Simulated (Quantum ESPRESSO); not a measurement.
# ZrSe2 (P1) in Quantum ESPRESSO: convergence with density cutoff

Aim: find how far density cutoff must go before the results for ZrSe2 settle, at PBEsol. This setting moves, with any that are tied to it; all else stays.

All numbers are computed with Quantum ESPRESSO 7.5; they aren't measurements. Logs are shortened: lines on timing, memory, paths and dates and some standing lists are left out, and cuts for length are marked.

**1. The cell of the first run**

The typed cell holds 3 atoms: a = 3.798 Å, b = 3.798 Å, c = 6.192 Å, α = 90.00°, β = 90.00°, γ = 120.00°.

The cell isn't the ideal one: atoms moved at random, drawn with an rms of 0.1 Å.

**2. With density cutoff 180 Ry**

The input, pw.in:

```
&CONTROL
  calculation = 'scf'
  prefix = 'pwscf'
  outdir = './tmp'
  pseudo_dir = './pseudo'
  tprnfor = .true.
  tstress = .true.
  disk_io = 'nowf'
/
&SYSTEM
  ibrav = 0
  nat = 3
  ntyp = 2
  ecutwfc = 45
  ecutrho = 180
  nbnd = 19
  occupations = 'smearing'
  smearing = 'fd'
  degauss = 0.00734986
/
&ELECTRONS
  conv_thr = 6d-10
  electron_maxstep = 120
  mixing_beta = 0.5
/
ATOMIC_SPECIES
Zr    91.2240 zr_pbesol_v1.uspp.F.UPF
Se    78.9710 se_pbesol_v1.uspp.F.UPF
CELL_PARAMETERS angstrom
   3.7980000000    0.0000000000    0.0000000000
  -1.8990000000    3.2891644836    0.0000000000
   0.0000000000    0.0000000000    6.1920000000
ATOMIC_POSITIONS crystal
Zr    -0.0103920000   -0.0164240000    0.0128600000
Se     0.6655450000    0.3695430000    0.7514120000
Se     0.3289980000    0.6530580000    0.2480820000
K_POINTS automatic
7 7 4 0 0 0
```

Potentials or basis: GBRV 1.5 PBEsol.

Command:

```bash
OMP_NUM_THREADS=1 pw.x -in pw.in > pw.out
```

It took 84 s on 1 thread of Arm Neoverse V1, shared host; peak memory 0.18 GiB.

What came out:

| Quantity | Value |
| --- | --- |
| Free energy | -2531.0199 eV |
| Pressure | -0.2 GPa |
| Largest force | 0.831 eV/Å |

**3. With density cutoff 225 Ry**

Changes to pw.in since step 2:

```diff
@@ -14,3 +14,3 @@
   ecutwfc = 45
-  ecutrho = 180
+  ecutrho = 225
   nbnd = 19
```

Potentials or basis: GBRV 1.5 PBEsol.

Command:

```bash
OMP_NUM_THREADS=1 pw.x -in pw.in > pw.out
```

It took 86 s on 1 thread of Arm Neoverse V1, shared host; peak memory 0.21 GiB.

Results:

```yaml
Free_energy: -2531.0201 eV
Pressure: -0.1 GPa
Largest_force: 0.831 eV/Å
```

**4. With density cutoff 270 Ry**

Changes to pw.in since step 3:

```diff
@@ -14,3 +14,3 @@
   ecutwfc = 45
-  ecutrho = 225
+  ecutrho = 270
   nbnd = 19
```

Command:

```bash
OMP_NUM_THREADS=1 pw.x -in pw.in > pw.out
```

Run time: 88 s. Hardware: 1 thread of Arm Neoverse V1, shared host; peak memory 0.24 GiB.

What came out:

```
Free energy   : -2531.0202 eV
Pressure      : -0.1 GPa
Largest force : 0.831 eV/Å
```

**5. With density cutoff 315 Ry**

Changes to pw.in since step 4:

```diff
@@ -14,3 +14,3 @@
   ecutwfc = 45
-  ecutrho = 270
+  ecutrho = 315
   nbnd = 19
```

Command:

```bash
OMP_NUM_THREADS=1 pw.x -in pw.in > pw.out
```

It took 90 s on 1 thread of Arm Neoverse V1, shared host; peak memory 0.27 GiB.

Results:

```yaml
Free_energy: -2531.0203 eV
Pressure: -0.1 GPa
Largest_force: 0.831 eV/Å
```

**6. With density cutoff 360 Ry**

Changes to pw.in since step 5:

```diff
@@ -14,3 +14,3 @@
   ecutwfc = 45
-  ecutrho = 315
+  ecutrho = 360
   nbnd = 19
```

Potentials or basis: GBRV 1.5 PBEsol.

Command:

```bash
OMP_NUM_THREADS=1 pw.x -in pw.in > pw.out
```

Run time: 93 s. Hardware: 1 thread of Arm Neoverse V1, shared host; peak memory 0.31 GiB.

The run converged. Its results:

* Free energy: -2531.0203 eV
* Pressure: -0.1 GPa
* Largest force: 0.831 eV/Å

**7. With density cutoff 450 Ry**

Changes to pw.in since step 6:

```diff
@@ -14,3 +14,3 @@
   ecutwfc = 45
-  ecutrho = 360
+  ecutrho = 450
   nbnd = 19
```

Command:

```bash
OMP_NUM_THREADS=1 pw.x -in pw.in > pw.out
```

It took 97 s on 1 thread of Arm Neoverse V1, shared host; peak memory 0.39 GiB.

Results (log left out):

| Quantity | Value |
| --- | --- |
| Free energy | -2531.0203 eV |
| Pressure | -0.1 GPa |
| Largest force | 0.831 eV/Å |

**8. With density cutoff 540 Ry**

Changes to pw.in since step 7:

```diff
@@ -14,3 +14,3 @@
   ecutwfc = 45
-  ecutrho = 450
+  ecutrho = 540
   nbnd = 19
```

Command:

```bash
OMP_NUM_THREADS=1 pw.x -in pw.in > pw.out
```

Wall time 1.7 min (1 thread of Arm Neoverse V1, shared host); peak memory 0.49 GiB.

Results (log left out):

* Free energy: -2531.0203 eV
* Pressure: -0.1 GPa
* Largest force: 0.831 eV/Å

**9. With density cutoff 720 Ry**

Changes to pw.in since step 8:

```diff
@@ -14,3 +14,3 @@
   ecutwfc = 45
-  ecutrho = 540
+  ecutrho = 720
   nbnd = 19
```

Potentials or basis: GBRV 1.5 PBEsol.

Command:

```bash
OMP_NUM_THREADS=1 pw.x -in pw.in > pw.out
```

pw.out:

```text
This program is part of the open-source Quantum ESPRESSO suite
     for quantum simulation of materials; please cite
         "P. Giannozzi et al., J. Phys.:Condens. Matter 21 395502 (2009);
         "P. Giannozzi et al., J. Phys.:Condens. Matter 29 465901 (2017);
         "P. Giannozzi et al., J. Chem. Phys. 152 154105 (2020);
     in publications or presentations arising from this work. More details at

     G-vector sticks info
     --------------------
     sticks:   dense  smooth     PW     G-vecs:    dense   smooth      PW
     Sum        2563     649    199               170301    21409    3417

     Using Slab Decomposition

     bravais-lattice index     =            0
     lattice parameter (alat)  =       7.1772  a.u.
     unit-cell volume          =     521.9971 (a.u.)^3
     number of atoms/cell      =            3
     number of atomic types    =            2
     number of electrons       =        24.00
     number of Kohn-Sham states=           19
     kinetic-energy cutoff     =      45.0000  Ry
     charge density cutoff     =     720.0000  Ry
     scf convergence threshold =      6.0E-10
     mixing beta               =       0.5000
     number of iterations used =            8  plain     mixing
     Exchange-correlation= SLA  PW   PSX  PSC
                           (   1   4  10   8   0   0   0)

     celldm(1)=   7.177180  celldm(2)=   0.000000  celldm(3)=   0.000000
     celldm(4)=   0.000000  celldm(5)=   0.000000  celldm(6)=   0.000000

     crystal axes: (cart. coord. in units of alat)
               a(1) = (   1.000000   0.000000   0.000000 )
               a(2) = (  -0.500000   0.866025   0.000000 )
               a(3) = (   0.000000   0.000000   1.630332 )

     reciprocal axes: (cart. coord. in units 2 pi/alat)
               b(1) = (  1.000000  0.577350 -0.000000 )
               b(2) = (  0.000000  1.154701  0.000000 )
               b(3) = (  0.000000 -0.000000  0.613372 )

     PseudoPot. # 1 for Zr read from file:
     zr_pbesol_v1.uspp.F.UPF
     Pseudo is Ultrasoft + core correction, Zval = 12.0
     Generated by new atomic code, or converted to UPF format
     Using radial grid of  887 points,  6 beta functions with:
                l(1) =   0
                l(2) =   0
                l(3) =   1
                l(4) =   1
                l(5) =   2
                l(6) =   2
     Q(r) pseudized with  6 coefficients,  rinner =    1.200   1.200   1.200
                                                       1.200   1.200

     PseudoPot. # 2 for Se read from file:
     se_pbesol_v1.uspp.F.UPF
     Pseudo is Ultrasoft + core correction, Zval =  6.0
     Generated by new atomic code, or converted to UPF format
     Using radial grid of  877 points,  6 beta functions with:
                l(1) =   0
                l(2) =   0
                l(3) =   1
                l(4) =   1
                l(5) =   2
                l(6) =   2
     Q(r) pseudized with  8 coefficients,  rinner =    1.300   1.300   1.300
                                                       1.300   1.300

     atomic species   valence    mass     pseudopotential
     Zr               12.00    91.22400     Zr( 1.00)
     Se                6.00    78.97100     Se( 1.00)

     No symmetry found

   Cartesian axes

     site n.     atom                  positions (alat units)
         1        Zr     tau(   1) = (  -0.0021800  -0.0142236   0.0209661  )
         2        Se     tau(   2) = (   0.4807735   0.3200336   1.2250508  )
         3        Se     tau(   3) = (   0.0024690   0.5655648   0.4044560  )

     number of k points=    99  Fermi-Dirac smearing, width (Ry)=  0.0073
                       cart. coord. in units 2pi/alat
        k(    1) = (   0.0000000   0.0000000   0.0000000), wk =   0.0102041
        k(    2) = (   0.0000000   0.0000000   0.1533430), wk =   0.0204082
        k(    3) = (   0.0000000   0.0000000  -0.3066860), wk =   0.0102041
        k(    4) = (   0.0000000   0.1649572   0.0000000), wk =   0.0204082
        k(    5) = (   0.0000000   0.1649572   0.1533430), wk =   0.0204082
        k(    6) = (   0.0000000   0.1649572  -0.3066860), wk =   0.0204082
[... 91 lines left out ...]
        k(   98) = (  -0.2857143   0.4948717   0.3066860), wk =   0.0204082
        k(   99) = (   0.5714286   0.0000000  -0.3066860), wk =   0.0204082

     Dense  grid:   170301 G-vectors     FFT dimensions: (  64,  64, 100)

     Smooth grid:    21409 G-vectors     FFT dimensions: (  32,  32,  50)

     Initial potential from superposition of free atoms

     starting charge      23.9979, renormalised to      24.0000

     negative rho (up, down):  6.091E-02 0.000E+00
     Starting wfcs are   21 randomized atomic wfcs

     Self-consistent Calculation

     iteration #  1     ecut=    45.00 Ry     beta= 0.50
     Davidson diagonalization with overlap
     ethr =  1.00E-02,  avg # of iterations =  3.8

     Threshold (ethr) on eigenvalues was too large:
     Diagonalizing with lowered threshold

     Davidson diagonalization with overlap
     ethr =  4.43E-04,  avg # of iterations =  1.6

     negative rho (up, down):  6.187E-02 0.000E+00

     total energy              =    -186.00253125 Ry
     estimated scf accuracy    <       0.10849281 Ry

     iteration #  2     ecut=    45.00 Ry     beta= 0.50
     Davidson diagonalization with overlap
     ethr =  4.52E-04,  avg # of iterations =  2.0
[... 69 lines left out ...]
     iteration # 10     ecut=    45.00 Ry     beta= 0.50
     Davidson diagonalization with overlap
     ethr =  2.68E-12,  avg # of iterations =  4.0

     negative rho (up, down):  6.293E-02 0.000E+00

     End of self-consistent calculation

          k = 0.0000 0.0000 0.0000 (  2671 PWs)   bands (ev):

   -42.1694 -20.2614 -20.1557 -20.1516  -6.1339  -4.8002   2.4188   4.2985
     4.3784   6.9327   7.1014   7.1279   8.2179   8.3332   8.8150  11.2445
    11.5946  11.7960  12.3353

          k = 0.0000 0.0000 0.1533 (  2683 PWs)   bands (ev):

   -42.1694 -20.2616 -20.1557 -20.1516  -6.0346  -4.9561   2.8383   4.3083
     4.4040   6.1193   6.9002   7.0218   8.2014   8.3129   9.0581  11.4816
    11.8031  12.2887  12.8398
[... 415 lines left out ...]
          k = 0.2857-0.3299 0.1533 (  2662 PWs)   bands (ev):

   -42.1586 -20.3052 -20.2224 -20.2039  -5.3178  -4.7633   2.9716   3.4598
     4.3733   4.6595   5.2762   6.1564   8.3092   9.3358   9.9118  11.0288
    11.8676  13.8781  14.2837

          k =-0.2857-0.3299-0.1533 (  2662 PWs)   bands (ev):

   -42.1584 -20.3085 -20.2206 -20.2053  -5.2428  -4.8560   3.0805   3.6597
     4.3938   4.7421   5.1986   5.6633   8.4825   9.0885   9.8159  11.2081
    12.4364  13.7038  14.9157

          k = 0.4286-0.0825-0.1533 (  2662 PWs)   bands (ev):

   -42.1586 -20.3035 -20.2234 -20.2037  -5.2604  -4.8327   3.1044   3.5516
     4.3069   4.7310   5.1569   5.7743   8.5287   9.1848   9.8757  11.2937
    12.0837  13.7100  15.1806
[... 145 lines left out ...]
          k = 0.5714 0.0000-0.3067 (  2662 PWs)   bands (ev):

   -42.1559 -20.3036 -20.2561 -20.2118  -5.1197  -4.7207   3.1011   3.3308
     4.0801   4.6366   5.1522   5.5273   8.7866   9.1410   9.6526  11.6164
    12.0936  14.1817  14.4483

     the Fermi energy is     7.3285 ev

!    total energy              =    -186.02656159 Ry
     estimated scf accuracy    <          3.8E-11 Ry
     smearing contrib. (-TS)   =      -0.00048326 Ry
     internal energy E=F+TS    =    -186.02607833 Ry

     The total energy is F=E-TS. E is the sum of the following terms:
     one-electron contribution =     -50.06155120 Ry
     hartree contribution      =      33.19264792 Ry
     xc contribution           =     -76.51046952 Ry
     ewald contribution        =     -92.64670554 Ry

     convergence has been achieved in  10 iterations

     negative rho (up, down):  6.293E-02 0.000E+00

     Forces acting on atoms (cartesian axes, Ry/au):

     atom    1 type  1   force =     0.00299861    0.00771594   -0.03054990
     atom    2 type  2   force =     0.00601953   -0.02197515    0.00296293
     atom    3 type  2   force =    -0.00901814    0.01425921    0.02758697

     Total force =     0.050749     Total SCF correction =     0.000005

     Computing stress (Cartesian axis) and pressure

     negative rho (up, down):  6.293E-02 0.000E+00
          total   stress  (Ry/bohr**3)                   (kbar)     P=       -1.48
  -0.00011877   0.00002987  -0.00007968          -17.47        4.39      -11.72
   0.00002987  -0.00001159   0.00019866            4.39       -1.70       29.22
  -0.00007968   0.00019866   0.00010016          -11.72       29.22       14.73

=------------------------------------------------------------------------------=
   JOB DONE.
=------------------------------------------------------------------------------=
```

Wall time 2 min (1 thread of Arm Neoverse V1, shared host); peak memory 0.66 GiB.

What came out:

* Free energy: -2531.0203 eV
* Pressure: -0.1 GPa
* Largest force: 0.831 eV/Å

**10. The series at a glance**

| density cutoff | energy less the tightest run, at zero smearing (meV/atom) | SCF cycles | CPU time (s) | peak memory (GiB) |
| --- | --- | --- | --- | --- |
| 180 Ry | 0.13 | 10 | 84 | 0.18 |
| 225 Ry | 0.08 | 10 | 86 | 0.21 |
| 270 Ry | 0.04 | 10 | 88 | 0.24 |
| 315 Ry | 0.00 | 10 | 90 | 0.27 |
| 360 Ry | 0.01 | 10 | 93 | 0.31 |
| 450 Ry | 0.01 | 10 | 97 | 0.39 |
| 540 Ry | 0.00 | 10 | 100 | 0.49 |
| 720 Ry | 0.00 | 10 | 120 | 0.66 |

Against the tightest run, the energy stays within 1 meV/atom from 180 Ry on. The tightest run that finished is the yardstick and may itself not be fully converged.
